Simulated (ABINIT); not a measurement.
# BiO (R3m) in ABINIT: a series of runs

One crystal, BiO, is run at these levels: PBEsol; tasks: relaxation of cell and atoms, single point.

Everything below comes from runs of ABINIT 10.8.3 (patched build). Logs are shortened: lines on timing, memory, paths and dates and some standing lists are left out, and cuts for length are marked. The log counts tension as positive stress, the text compression.

## 1. The structure

It takes space group R3m (No. 160, trigonal). The conventional cell has a = 4.000 Å, b = 4.000 Å, c = 9.367 Å, α = 90.00°, β = 90.00°, γ = 120.00°. Around Bi (site symmetry 3m) lie 4 O at 2.41 to 2.44 Å. O (site symmetry 3m) is surrounded by 4 Bi at 2.41 to 2.44 Å.

The cell comes from a database or a generator and needn't be the stable form of this composition.

## 2. Relaxation of cell and atoms, PBEsol

Input file run.abi:

```
# Pseudopotentials
pp_dirpath "./"
pseudos "Bi.upf, O.upf"

# Structure
acell 3*1.0
rprim
     3.7792605227     2.1819570802     5.9003460906
    -3.7792605227     2.1819570802     5.9003460906
     0.0000000000    -4.3639141604     5.9003460906
ntypat 2
znucl 83 8
natom 2
typat 1 2
chkprim 0
chksymtnons 0
tolsym 1.0e-6
xred
   0.0072720000   0.0072720000   0.0072720000
   0.2677280000   0.2677280000   0.2677280000

# Plane-wave basis
ecut 42.0
ecutsm 0.5

# k points
kptopt 1
ngkpt 6 6 6
nshiftk 1
shiftk 0.0 0.0 0.0

# Exchange and correlation
ixc -116133

# Bands and occupations
nband 15
occopt 3
tsmear 0.05 eV

# SCF cycle
nstep 80
tolvrs 1.0e-12

# Output
iomode 3
prteig 0
prtebands 0
prtwf 0
prtden 0

# Relaxation
ionmov 2
optcell 2
ntime 50
tolmxf 2.0e-5
dilatmx 1.08
```

Potentials or basis: PseudoDojo NC SR PBEsol v0.4.1 standard.

Command:

```bash
abinit run.abi > log 2>&1
```

run.abo:

```text
.Version 10.8.3 of ABINIT
 Symmetries : space group R3 m (#160); Bravais hR (rhombohedral)
================================================================================
 Values of the parameters that define the memory need of the present run
     intxc =       0    ionmov =       2      iscf =       7    lmnmax =       6
     lnmax =       6     mgfft =      48  mpssoang =       3    mqgrid =    3001
     natom =       2  nloc_mem =       1    nspden =       1   nspinor =       1
    nsppol =       1      nsym =       6    n1xccc =    2501    ntypat =       2
    occopt =       3   xclevel =       2
       mpw =        4813          nfft =      110592          nkpt =          32
================================================================================
================================================================================

--------------------------------------------------------------------------------
------------- Echo of variables that govern the present computation ------------
--------------------------------------------------------------------------------
 -outvars: echo values of preprocessed input variables --------
            acell      1.0000000000E+00  1.0000000000E+00  1.0000000000E+00 Bohr
              amu      2.08980370E+02  1.59994000E+01
          chkprim           0
      chksymtnons           0
          dilatmx      1.08000000E+00
             ecut      4.20000000E+01 Hartree
           ecutsm      5.00000000E-01 Hartree
           ionmov           2
              ixc     -116133
         kptrlatt        6    0    0      0    6    0      0    0    6
          kptrlen      4.40327368E+01
            natom           2
            nband          15
            ngfft          48      48      48
             nkpt          32
            nstep          80
             nsym           6
            ntime          50
           ntypat           2
           occopt           3
          optcell           2
           prtden           0
        prtebands           0
           prteig           0
            prtwf           0
            rprim      3.7792605227E+00  2.1819570802E+00  5.9003460906E+00
                      -3.7792605227E+00  2.1819570802E+00  5.9003460906E+00
                       0.0000000000E+00 -4.3639141604E+00  5.9003460906E+00
          spgroup         160
           tolmxf      2.00000000E-05
           tolsym      1.00000000E-06
           tolvrs      1.00000000E-12
           tsmear      1.83746611E-03 Hartree
            typat      1  2
           xangst     -2.2532492345E-19  1.4789576896E-18  6.8116722602E-02
                       5.4913325730E-17 -4.1939805946E-17  2.5078044429E+00
            xcart     -4.2580239466E-19  2.7948249852E-18  1.2872195031E-01
                       1.0377114629E-16 -7.9254747012E-17  4.7390635744E+00
             xred      7.2720000000E-03  7.2720000000E-03  7.2720000000E-03
                       2.6772800000E-01  2.6772800000E-01  2.6772800000E-01
            znucl       83.00000    8.00000

================================================================================

 chkinp: Checking input parameters for consistency.

================================================================================
== DATASET  1 ==================================================================

--- !DatasetInfo
iteration_state: {dtset: 1, }
dimensions: {natom: 2, nkpt: 32, mband: 15, nsppol: 1, nspinor: 1, nspden: 1, mpw: 4813, }
cutoff_energies: {ecut:  42.0, pawecutdg:  -1.0, }
electrons: {nelect:   2.10000000E+01, charge:   0.00000000E+00, occopt:   3.00000000E+00, tsmear:   1.83746611E-03, }
meta: {optdriver: 0, ionmov: 2, optcell: 2, iscf: 7, paral_kgb: 0, }
...

 Real(R)+Recip(G) space primitive vectors, cartesian coordinates (Bohr,Bohr^-1):
 R(1)=  3.7792605  2.1819571  5.9003461  G(1)=  0.1323010  0.0763840  0.0564939
 R(2)= -3.7792605  2.1819571  5.9003461  G(2)= -0.1323010  0.0763840  0.0564939
 R(3)=  0.0000000 -4.3639142  5.9003461  G(3)=  0.0000000 -0.1527681  0.0564939
 Unit cell volume ucvol=  2.9193205E+02 bohr^3
 Angles (23,13,12)=  6.19909744E+01  6.19909744E+01  6.19909744E+01 degrees

 getcut: wavevector=  0.0000  0.0000  0.0000  ngfft=  48  48  48
         ecut(hartree)=     48.989   => boxcut(ratio)=   2.07614

--- Pseudopotential description ------------------------------------------------
- pspini: atom type   1  psp file is ./Bi.upf
  83.00000  15.00000  180301                  znucl, zion, pspdat
12 -116133 2 -1 1472                          pspcod,pspxc,lmax,lloc,mmax
     nproj     2     2     2

- pspini: atom type   2  psp file is ./O.upf
   8.00000   6.00000  180301                  znucl, zion, pspdat
12 -116133 2 -1 936                           pspcod,pspxc,lmax,lloc,mmax
     nproj     2     2     1

   1.03172746E+03                                ecore*ucvol(ha*bohr**3)
--------------------------------------------------------------------------------

================================================================================

=== [ionmov= 2] Broyden-Fletcher-Goldfarb-Shanno method (forces)
================================================================================

--- Iteration: ( 1/50) Internal Cycle: (1/1)
--------------------------------------------------------------------------------

---SELF-CONSISTENT-FIELD CONVERGENCE--------------------------------------------

--- !BeginCycle
iteration_state: {dtset: 1, itime: 1, icycle: 1, }
solver: {iscf: 7, nstep: 80, nline: 4, wfoptalg: 0, }
tolerances: {tolvrs: 1.00E-12, }
...
[... 1782 lines left out ...]
  3.68782876147269E+00  2.12916892824096E+00  6.02167804207448E+00
 -3.68782876147269E+00  2.12916892824096E+00  6.02167804207448E+00
  0.00000000000000E+00 -4.25833785648192E+00  6.02167804207448E+00
 Unitary Cell Volume (ucvol) [Bohr^3]=  2.83693672090068E+02
 Angles (23,13,12)= [degrees]
  6.00038167707364E+01  6.00038167707364E+01  6.00038167691932E+01
 Lengths [Bohr]
  7.37523204660938E+00  7.37523204660938E+00  7.37523204667820E+00
 Stress tensor in cartesian coordinates (strten) [Ha/bohr^3]
  1.39105052764793E-07  0.00000000000000E+00  0.00000000000000E+00
  0.00000000000000E+00  1.39104095938161E-07  0.00000000000000E+00
  0.00000000000000E+00  0.00000000000000E+00  1.74293595792130E-07
 Total energy (etotal) [Ha]= -9.83700036682665E+01

 Difference of energy with previous step (new-old):
           Absolute (Ha)=-1.36908E-08
           Relative     =-1.39177E-10

 At Broyd/MD step  18, gradients are converged :
  max grad (force/stress) = 1.7429E-05 < tolmxf= 2.0000E-05 ha/bohr (free atoms)

================================================================================

 ----iterations are completed or convergence reached----

 Mean square residual over all n,k,spin=   25.216E-09; max=  77.172E-07
 reduced coordinates (array xred) for    2 atoms
       0.012488882934      0.012488882934      0.012488882934
       0.262511117066      0.262511117066      0.262511117066
 rms dE/dt=  1.5559E-05; max dE/dt=  1.1784E-05; dE/dt below (all hartree)
    1      -0.000018582827     -0.000018582827     -0.000018582827
    2       0.000011784169      0.000011784169      0.000011784169

 cartesian coordinates (angstrom) at end:
    1      0.00000000000000     0.00000000000000     0.11938877984210
    2     -0.00000000000000    -0.00000000000000     2.50950242116460

 cartesian forces (hartree/bohr) at end:
    1     -0.00000000000000    -0.00000000000000     0.00000252147286
    2      0.00000000000000     0.00000000000000    -0.00000252147286
 frms,max,avg= 1.4557730E-06 2.5214729E-06   0.000E+00  0.000E+00  5.645E-07 h/b

 cartesian forces (eV/Angstrom) at end:
    1     -0.00000000000000    -0.00000000000000     0.00012965934759
    2      0.00000000000000     0.00000000000000    -0.00012965934759
 frms,max,avg= 7.4858859E-05 1.2965935E-04   0.000E+00  0.000E+00  2.903E-05 e/A
 length scales=  7.375232046609  7.375232046609  7.375232046678 bohr
              =  3.902804721539  3.902804721539  3.902804721576 angstroms
 Fermi (or HOMO) energy (hartree) =   0.20912   Average Vxc (hartree)=  -0.38155
 Eigenvalues (hartree) for nkpt=  32  k points:
 kpt#   1, nband= 15, wtk=  0.00463, kpt=  0.0000  0.0000  0.0000 (reduced coord)
  -0.66440   -0.66440   -0.66440   -0.66281   -0.66281   -0.51984   -0.16976    0.04518
   0.04518    0.04520    0.29015    0.29015    0.29016    0.40624    0.58266
      occupation numbers for kpt#   1
   2.00000    2.00000    2.00000    2.00000    2.00000    2.00000    2.00000    2.00000
   2.00000    2.00000    0.00000    0.00000    0.00000    0.00000    0.00000
 prteigrs : prtvol=0 or 1, do not print more k-points.

--- !EnergyTerms
iteration_state     : {dtset: 1, itime: 18, icycle: 1, }
comment             : Components of total free energy in Hartree
kinetic             :  5.00172768803958E+01
hartree             :  2.15780733431577E+01
xc                  : -2.55407356059392E+01
Ewald energy        : -6.42827951012050E+01
psp_core            :  3.63676586748618E+00
local_psp           : -6.60370620634095E+01
non_local_psp       : -1.77412298345713E+01
internal            : -9.83697065140852E+01
'-kT*entropy'       : -2.97154181279537E-04
total_energy        : -9.83700036682665E+01
total_energy_eV     : -2.67678416483577E+03
band_energy         : -7.66897626354358E+00
...

 rms coord change=  5.2169E-03   atom, delta coord (reduced):
     1        0.005216882934      0.005216882934      0.005216882934
     2       -0.005216882934     -0.005216882934     -0.005216882934

 Cartesian components of stress tensor (hartree/bohr^3)
  sigma(1 1)=  1.39105053E-07  sigma(3 2)=  0.00000000E+00
  sigma(2 2)=  1.39104096E-07  sigma(3 1)=  0.00000000E+00
  sigma(3 3)=  1.74293596E-07  sigma(2 1)=  0.00000000E+00

-Cartesian components of stress tensor (GPa)         [Pressure= -4.4377E-03 GPa]
- sigma(1 1)=  4.09261195E-03  sigma(3 2)=  0.00000000E+00
- sigma(2 2)=  4.09258380E-03  sigma(3 1)=  0.00000000E+00
- sigma(3 3)=  5.12789463E-03  sigma(2 1)=  0.00000000E+00

== END DATASET(S) ==============================================================
================================================================================

 -outvars: echo values of variables after computation  --------
            acell      7.3752320466E+00  7.3752320466E+00  7.3752320467E+00 Bohr
           etotal     -9.8370003668E+01
            fcart     -3.4220117242E-22 -2.7653956158E-22  2.5214728591E-06
                       3.4220117242E-22  2.7653956158E-22 -2.5214728591E-06
            rprim      5.0002884495E-01  2.8869178824E-01  8.1647302811E-01
                      -5.0002884495E-01  2.8869178824E-01  8.1647302811E-01
                       0.0000000000E+00 -5.7738357648E-01  8.1647302810E-01
           strten      1.3910505276E-07  1.3910409594E-07  1.7429359579E-07
                       0.0000000000E+00  0.0000000000E+00  0.0000000000E+00
           xangst      2.2030626850E-17  2.7407791142E-17  1.1938877984E-01
                      -7.6072955449E-18 -5.0654117954E-17  2.5095024212E+00
             xred      1.2488882934E-02  1.2488882934E-02  1.2488882934E-02
                       2.6251111707E-01  2.6251111707E-01  2.6251111707E-01
 Calculation completed.
```

It took 24 min on 1 thread of Intel Xeon Platinum 8375C at 2.90GHz (Ice Lake), shared host; peak memory 0.12 GiB.

Results:

- Free energy: -2676.7842 eV
- Relaxed volume: 21.02 Å³/atom
- Relaxed cell: a = 3.903 Å, b = 3.903 Å, c = 3.903 Å, α = 60.00°, β = 60.00°, γ = 60.00°
- Space group after relaxing (to 0.05 Å): F-43m (No. 216)
- Energy gained by relaxing: 6.3 meV/atom
- Ionic steps: 18
- Pressure after relaxing: 0.0 GPa
- Band gap on the k mesh: none (metal or under the smearing width)

The path:
| step | energy change (eV) | largest force (eV/Å) | pressure (GPa) | volume (Å³) |
| --- | --- | --- | --- | --- |
| 1 | 0.0000 | 0.0695 | -2.52 | 43.26 |
| 2 | -0.0047 | 0.0643 | -1.92 | 42.93 |
| 3 | -0.0110 | 0.0425 | 0.13 | 41.88 |
| 4 | -0.0111 | 0.0414 | 0.03 | 41.93 |
| 5 | -0.0112 | 0.0350 | -0.08 | 41.99 |
| 6 | -0.0113 | 0.0211 | -0.14 | 42.03 |
| 7 | -0.0114 | 0.0083 | -0.09 | 42.01 |
| 8 | -0.0114 | 0.0040 | -0.02 | 41.97 |
| 9 | -0.0114 | 0.0032 | 0.03 | 41.95 |
| 10 | -0.0114 | 0.0027 | 0.11 | 41.92 |
| 11 | -0.0115 | 0.0021 | 0.22 | 41.87 |
| 12 | -0.0117 | 0.0007 | 0.38 | 41.82 |
| 13 | -0.0120 | 0.0016 | 0.49 | 41.79 |
| 14 | -0.0123 | 0.0023 | 0.38 | 41.85 |
| 15 | -0.0125 | 0.0018 | 0.10 | 41.99 |
| 16 | -0.0125 | 0.0006 | 0.02 | 42.02 |
| 17 | -0.0125 | 0.0004 | -0.01 | 42.04 |
| 18 | -0.0125 | 0.0001 | 0.00 | 42.04 |

Final structure:
```xyz
2
Lattice="1.9515 1.1267 3.1865 -1.9515 1.1267 3.1865 0.0000 -2.2534 3.1865" Properties=species:S:1:pos:R:3 pbc="T T T"
Bi    0.0000    0.0000    0.1194
O     0.0000    0.0000    2.5095
```

Caveat: spin-orbit coupling is left out, which moves the levels of the heavy elements; an odd number of electrons without spin polarisation forces a metal; a magnetic or distorted state may lie lower.

## 3. Single point, PBEsol (cell relaxed)

Input file run.abi:

```
# Pseudopotentials
pp_dirpath "./"
pseudos "Bi.upf, O.upf"

# Structure
acell 3*1.0 Angstrom
rprim
     1.9515149400     1.1267076700     3.1865347900
    -1.9515149400     1.1267076700     3.1865347900
     0.0000000000    -2.2534153500     3.1865347900
ntypat 2
znucl 83 8
natom 2
typat 1 2
xcart
     0.0000000000    -0.0000000001     0.1193887518
     0.0000000000    -0.0000000026     2.5095024499 Angstrom
chkprim 0
chksymtnons 0
tolsym 1.0e-6

# Plane-wave basis
ecut 42.0

# k points
kptopt 1
ngkpt 6 6 6
nshiftk 1
shiftk 0.0 0.0 0.0

# Exchange and correlation
ixc -116133

# Bands and occupations
nband 15
occopt 3
tsmear 0.05 eV

# SCF cycle
nstep 100
tolvrs 1.0e-10

# Output
iomode 3
prtwf 0
prtden 0
prteig 0
prtebands 0
```

Potentials or basis: PseudoDojo NC SR PBEsol v0.4.1 standard.

Command:

```bash
abinit run.abi > log 2>&1
```

Run time: 70 s. Hardware: 1 thread of Intel Xeon Platinum 8375C at 2.90GHz (Ice Lake), shared host; peak memory 0.1 GiB.

It converged, with:

```
Free energy                                           : -2676.7842 eV
Pressure                                              : 0.0 GPa
Band gap on the k mesh                                : none (metal or under the smearing width)
Valence electrons inside the program's atomic spheres : Bi 10.69; O 6.01
```

Levels at points of the mesh, in eV from the Fermi level:
```tsv
k point	band 8	band 9	band 10	band 11	band 12	band 13
(0.00, 0.00, 0.00)	-4.46	-4.46	-4.46	2.20	2.20	2.21
(0.50, 0.00, 0.00)	-4.99	-4.99	-4.90	0.25	2.58	2.58
(0.50, 0.50, 0.00)	-5.85	-5.85	-2.67	-2.20	3.30	3.30
(0.50, 0.50, 0.50)	-4.99	-4.99	-4.90	0.25	2.58	2.58
```

Caveat: spin-orbit coupling is left out, which moves the levels of the heavy elements; an odd number of electrons without spin polarisation forces a metal; a magnetic or distorted state may lie lower.
